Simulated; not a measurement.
**Calculated with an electronic-structure code: SbRu, vacancy hop by nudged elastic band**

The input file (plane waves):

```yaml
crystal:
  lattice:
    - [6.005362, 0.0, 0.0]
    - [0.0, 7.459956, 0.0]
    - [0.0, 0.0, 6.628889]
  atoms:
    - { symbol: Ru, position: [0.00481202, 0.1283469, 0.19896939] }
    - { symbol: Ru, position: [0.49156137, 0.37272699, 0.70599909] }
    - { symbol: Ru, position: [0.50320351, 0.12912755, 0.2933814] }
    - { symbol: Ru, position: [0.99078579, 0.37402101, 0.79997648] }
    - { symbol: Sb, position: [0.19779753, 0.12560549, 0.57663877] }
    - { symbol: Sb, position: [0.29947574, 0.37497779, 0.07179261] }
    - { symbol: Sb, position: [0.69637961, 0.12575348, 0.92217213] }
    - { symbol: Sb, position: [0.79880634, 0.37666899, 0.42025581] }
    - { symbol: Ru, position: [0.00814279, 0.61948201, 0.20052499] }
    - { symbol: Ru, position: [0.49737142, 0.87817186, 0.70674429] }
    - { symbol: Ru, position: [0.50084084, 0.62515133, 0.2953823] }
    - { symbol: Ru, position: [0.99670822, 0.87698454, 0.79325386] }
    - { symbol: Sb, position: [0.19480774, 0.62807845, 0.57942258] }
    - { symbol: Sb, position: [0.29762294, 0.87590872, 0.08088768] }
    - { symbol: Sb, position: [0.79988806, 0.87305554, 0.41438449] }
kpoints:
  mp_grid: { grid: [2, 2, 2] }
magnetization:
  spin_polarized: false
scf:
  occupations: { method: fermi_dirac, width: 0.05 }
hamiltonian:
  pseudopotentials: { kind: paw }
  xc: pbe
basis:
  ecutwfc: 420
neb:
  images: 5
  relax_end_points: true
  climbing: true
  f_tol: 0.1
  max_iterations: 40
  order_check: false
  final_atoms:
    - { symbol: Ru, position: [0.00481202, 0.1283469, 0.19896939] }
    - { symbol: Ru, position: [0.49156137, 0.37272699, 0.70599909] }
    - { symbol: Ru, position: [0.50320351, 0.12912755, 0.2933814] }
    - { symbol: Ru, position: [0.99078579, 0.37402101, 0.79997648] }
    - { symbol: Sb, position: [0.19779753, 0.12560549, 0.57663877] }
    - { symbol: Sb, position: [0.70077391, 0.62380176, -0.07575748] }
    - { symbol: Sb, position: [0.69637961, 0.12575348, 0.92217213] }
    - { symbol: Sb, position: [0.79880634, 0.37666899, 0.42025581] }
    - { symbol: Ru, position: [0.00814279, 0.61948201, 0.20052499] }
    - { symbol: Ru, position: [0.49737142, 0.87817186, 0.70674429] }
    - { symbol: Ru, position: [0.50084084, 0.62515133, 0.2953823] }
    - { symbol: Ru, position: [0.99670822, 0.87698454, 0.79325386] }
    - { symbol: Sb, position: [0.19480774, 0.62807845, 0.57942258] }
    - { symbol: Sb, position: [0.29762294, 0.87590872, 0.08088768] }
    - { symbol: Sb, position: [0.79988806, 0.87305554, 0.41438449] }
```

The command:

```bash
dft run input.yaml --threads 4 --pin off --max-ram 8192MiB --backend cpu --events-out ev --progress --plain --runs-dir out
```

Origin of the cell: a database entry, scaled a little.

The cell is 1×2×1 cells of SbRu with one Sb taken out; atom 6 (Sb) hops into the empty site, 3.19 Å away before the end points are relaxed. All atoms were shaken by about 0.02 Å first.

Output (shortened):

```
Warning: neb: disabling space-group detection — the band's intermediate images generally break the endpoint symmetry, so no spatial operation reduces the k-mesh or symmetrises the density, ex […]
Pseudopotentials: kind: paw
Pseudopotential: Ru, paw, valence charge 16, recommended cutoff 420 eV (normal), Ru.paw
Pseudopotential: Sb, paw, valence charge 15, recommended cutoff 420 eV (normal), Sb.paw
Functional definition: PBE
  exchange = pbe_x(kappa = kappa, mu = beta*pi^2/3)
  correlation = pbe_c(beta = beta)
parallel-image band execution: 4 concurrent image workers
NEB image 0
Crystal: 15 atoms, lattice volume = 296.972 Å³
Basis set: ecut = 420 eV, 5779 PW (Γ), exchange–correlation on 90×100×90 points (8 copies of the dense FFT grid, shifted against one another)
Bands: 140, of which v1, the nominal top of the filled ones, is band 117 counted from 1 (116 counted from 0)
[… 6 lines left out …]
Initial density: superposition of atomic densities (neutral atoms: chi_scale 0, normalization atom), corrected by the library's trained network
Functional: x = pbe(κ = 0.804, μ = 0.219515), c = pbe(β = 0.066725)
SCF iter   1: F=—  HF=-92418.559246 eV  Δρ=1.01e-2  dr2=4.05e-1  defer=8
SCF iter   2: F=—  HF=-92418.544482 eV  Δρ=6.04e-3  dr2=1.61e-1  defer=86
SCF iter   3: F=—  HF=-92418.529834 eV  Δρ=1.70e-3  dr2=1.84e-2  defer=86
[… 3 lines left out …]
SCF iter   7: F=—  HF=-92418.528282 eV  Δρ=1.30e-5  dr2=8.04e-7  defer=86
SCF iter   8: F=—  HF=-92418.528282 eV  Δρ=5.52e-6  dr2=1.23e-7  defer=86
SCF iter   9: F=-92418.528282 eV  HF=-92418.528282 eV  Δρ=2.14e-6  dr2=2.19e-8
NEB iter   1: max|band force component| = 6.288e0 eV/Å  barrier→ = 3.5138 eV  barrier← = 3.5138 eV  Δτ_max = 0.2000 Å  (67 SCF iters)
NEB iter   2: max|band force component| = 1.032e0 eV/Å  barrier→ = 2.1460 eV  barrier← = 2.1460 eV  Δτ_max = 0.1159 Å  (47 SCF iters)
NEB iter   3: max|band force component| = 2.200e-1 eV/Å  barrier→ = 1.8931 eV  barrier← = 1.8931 eV  CI = image 3  Δτ_max = 0.0236 Å  (44 SCF iters)
NEB iter   4: max|band force component| = 7.271e-2 eV/Å  barrier→ = 1.8707 eV  barrier← = 1.8706 eV  CI = image 3  Δτ_max = 0.0411 Å  (35 SCF iters)
NEB iter   5: max|band force component| = 1.736e-1 eV/Å  barrier→ = 1.8606 eV  barrier← = 1.8606 eV  CI = image 3  Δτ_max = 0.0585 Å  (8 SCF iters)
NEB iter   6: max|band force component| = 8.709e-2 eV/Å  barrier→ = 1.8564 eV  barrier← = 1.8563 eV  CI = image 3  Δτ_max = 0.0000 Å  (37 SCF iters)
--- NEB band (7 images, 6 band iterations, 238 SCF iterations, 83 more in tests of the images' electronic states and relaxations of end points) ---
  forward barrier  = 1.856378 eV
  backward barrier = 1.856346 eV
  lagrangian_above_aufbau_ev (what the smearing adds, to first order; not taken off the barriers): saddle image -0.068656 eV, end points -0.047796 and -0.047681 eV
  climbing image's point = of an order that was not read
  energies are F+E_penalty+E_count in eV, relative to image 0
  image     s (Å)  Δ vs image 0  max|band force component| (eV/Å)
      0    0.0000      0.000000                                 —
      1    0.5653      0.362777                          6.590e-2
      2    1.1301      1.277170                          7.681e-2
  *   3    1.6946      1.856378                          8.709e-2
      4    2.2596      1.276287                          7.806e-2
      5    2.8247      0.361855                          6.646e-2
      6    3.3905      0.000032                                 —
```

The converged band:

```tsv
image	path over all atoms (Å)	ΔF (eV)	Sb x	y	z (Å)
0	0.00	0.000	1.82	2.88	0.48
1	0.57	0.363	2.11	3.14	0.29
2	1.13	1.277	2.53	3.44	0.14
3	1.69	1.856	3.00	3.73	-0.01
4	2.26	1.276	3.46	4.03	-0.15
5	2.82	0.362	3.88	4.32	-0.31
6	3.39	0.000	4.17	4.59	-0.49
```

Relaxed start, forces in eV/Å:

```xyz
15
Lattice="6.005 0.000 0.000 0.000 7.460 0.000 0.000 0.000 6.629" Properties=species:S:1:pos:R:3:forces:R:3 pbc="T T T" image=0
Ru    0.073    0.937    1.316   -0.001    0.000    0.003
Ru    2.963    2.872    4.673   -0.002   -0.002   -0.001
Ru    3.033    0.938    1.905    0.006   -0.001   -0.003
Ru    5.937    2.720    5.234    0.003    0.003   -0.001
Sb    1.301    0.937    3.873   -0.002    0.001   -0.001
Sb    1.816    2.879    0.477   -0.001   -0.007    0.001
Sb    4.156    0.937    6.085   -0.002    0.000   -0.004
Sb    4.781    2.797    2.760   -0.001    0.002    0.001
Ru    0.012    4.667    1.422   -0.001    0.000    0.005
Ru    2.963    6.462    4.673   -0.003    0.002    0.000
Ru    2.997    4.666    2.022    0.004    0.001    0.001
Ru    5.937    6.614    5.234    0.003   -0.004    0.000
Sb    1.144    4.667    3.888    0.000   -0.001   -0.003
Sb    1.816    6.455    0.477   -0.001    0.007    0.001
Sb    4.780    6.537    2.760   -0.001   -0.001    0.000
```

Highest image (3), forces in eV/Å:

```xyz
15
Lattice="6.005 0.000 0.000 0.000 7.460 0.000 0.000 0.000 6.629" Properties=species:S:1:pos:R:3:forces:R:3 pbc="T T T" image=3
Ru    0.050    0.915    1.340   -0.010   -0.027   -0.008
Ru    2.965    2.763    4.390    0.015    0.052    0.087
Ru    3.011    1.188    1.784   -0.014    0.014    0.022
Ru    6.008    2.665    5.211    0.015   -0.004   -0.006
Sb    1.335    0.805    3.855   -0.004   -0.004   -0.008
Sb    2.995    3.733   -0.005    0.001   -0.001    0.000
Sb    4.179    0.894    6.012   -0.008   -0.004   -0.020
Sb    4.947    2.811    2.736    0.008   -0.011   -0.021
Ru   -0.021    4.803    1.406   -0.015    0.004    0.006
Ru    2.977    6.281    4.832    0.013   -0.013   -0.022
Ru    3.023    4.706    2.227   -0.016   -0.051   -0.087
Ru    5.939    6.553    5.276    0.011    0.027    0.009
Sb    1.041    4.657    3.881   -0.008    0.011    0.021
Sb    1.810    6.574    0.604    0.008    0.003    0.019
Sb    4.654    6.664    2.761    0.004    0.004    0.008
```

Relaxed end, forces in eV/Å:

```xyz
15
Lattice="6.005 0.000 0.000 0.000 7.460 0.000 0.000 0.000 6.629" Properties=species:S:1:pos:R:3:forces:R:3 pbc="T T T" image=6
Ru    0.052    0.857    1.382   -0.009   -0.003    0.002
Ru    2.989    2.801    4.597    0.009    0.000   -0.009
Ru    3.026    1.005    1.944    0.006    0.008    0.005
Ru    5.977    2.801    5.194   -0.008    0.000    0.004
Sb    1.208    0.931    3.857   -0.001    0.007    0.000
Sb    4.172    4.590   -0.489    0.005    0.000   -0.003
Sb    4.172    1.012    6.140    0.005    0.000   -0.003
Sb    4.843    2.801    2.729   -0.003    0.000    0.006
Ru    0.052    4.746    1.382   -0.009    0.002    0.003
Ru    2.955    6.531    4.711   -0.004    0.000    0.002
Ru    3.026    4.598    1.944    0.007   -0.008    0.004
Ru    5.916    6.531    5.300   -0.001    0.000   -0.001
Sb    1.208    4.672    3.857   -0.001   -0.007    0.000
Sb    1.831    6.531    0.532    0.003    0.000   -0.004
Sb    4.689    6.531    2.743    0.003    0.001   -0.005
```

Barrier of this path: 1.86 eV forwards, 1.86 eV backwards, after 6 band iterations.

Caveats: no moments, though an odd count or open d shells may carry them; no spin-orbit coupling, though heavy elements are present; the k mesh is coarse if the cell is a metal; a small cell with a neutral vacancy and no spin, whose shape can make like sites unlike; the cell is held at a rescaled volume, and strain moves barriers; the hop was drawn among near neighbours and need not be the easiest path; few images and a loose tolerance, and neither the top nor the ends were tested for their order.

It ran for 3.8 min on 4 threads of Arm Neoverse V2 (shared host), peak memory 2.2 GiB, from the program's own first density.
